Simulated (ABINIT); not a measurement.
Crystal: CsBr.

```xyz
2
Lattice="4.3256 0.0000 0.0000 0.0000 4.3256 0.0000 0.0000 0.0000 4.3256" Properties=species:S:1:pos:R:3 pbc="T T T"
Cs    0.0000    0.0000    0.0000
Br    2.1628    2.1628    2.1628
```

The cell comes from a database or a generator and needn't be the stable form of this composition.

Base run:

```yaml
Program: ABINIT 10.8.3 (patched build)
Functional: PBEsol
Potentials_or_basis: PseudoDojo NC SR PBEsol v0.4.1 standard
Cutoff: 680 eV
k_mesh: 6 × 6 × 6
Occupations: fermi-dirac, width 0.05 eV
Spin: no spin polarisation
```

Its results: band gap on the k mesh 4.23 eV, indirect (least direct gap 4.24 eV); pressure -0.8 GPa.

Task: After a change of settings the same cell gave: band gap on the k mesh 5.17 eV, indirect (least direct gap 5.18 eV); pressure -0.1 GPa. Which change was it?
A. functional from PBEsol to PBE; potentials or basis from PseudoDojo NC SR PBEsol v0.4.1 standard to JTH PAW PBE v2.0; cutoff from 680 eV to 544 eV
B. functional from PBEsol to LDA; potentials or basis from PseudoDojo NC SR PBEsol v0.4.1 standard to JTH PAW LDA v2.0; cutoff from 680 eV to 707 eV
C. functional from PBEsol to r2SCAN; potentials or basis from PseudoDojo NC SR PBEsol v0.4.1 standard to JTH PAW PBE v2.0; cutoff from 680 eV to 653 eV

Result: C.

Caveats: spin-orbit coupling is left out, which moves the levels of the heavy elements; the PAW data sets were made with another functional, which shifts forces and pressure a little (some runs).

Time and hardware: 5 timed runs behind this (inputs of 2 atoms) needed 10 s to 2 min of wall time each (median 17 s), on 4 MPI ranks of Intel Xeon 6975P-C (Granite Rapids). For example: PBE band structure, 10 s; PBEsol single point, 11 s; LDA band structure, 17 s; r2SCAN band structure, 44 s. Launch command: `mpirun --bind-to none -np 4 abinit run.abi > log 2>&1`. Each time covers all that its run computed. The hosts were shared with other jobs.
